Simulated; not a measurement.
# Lu₂SiO₅: what each run costs

Cell: 32 atoms, space group P2_1/c, a = 8.987 Å, b = 6.706 Å, c = 6.595 Å, α = 90.00°, β = 104.18°, γ = 90.00°.

All runs are DFT with the program on 4 threads of Intel Xeon 6975P-C (Granite Rapids) (x86_64; 4 cores open to the job, memory cap 8.0 GiB, no GPU), a shared host.

(1) Rank the runs by wall time, shortest first.
A. single point, PBE, 420 eV, 3×4×4 k-points, smearing 0.02 eV
B. relaxation of the ions, PBE, 420 eV, 3×4×4 k-points, smearing 0.02 eV
C. single point at relaxed positions, r2SCAN, 500 eV, 3×4×4 k-points, smearing 0.02 eV

## Answers

(1) A (47 s, 2.4 GiB), C (69 s, 3.6 GiB), B (3.3 min, 2.7 GiB).
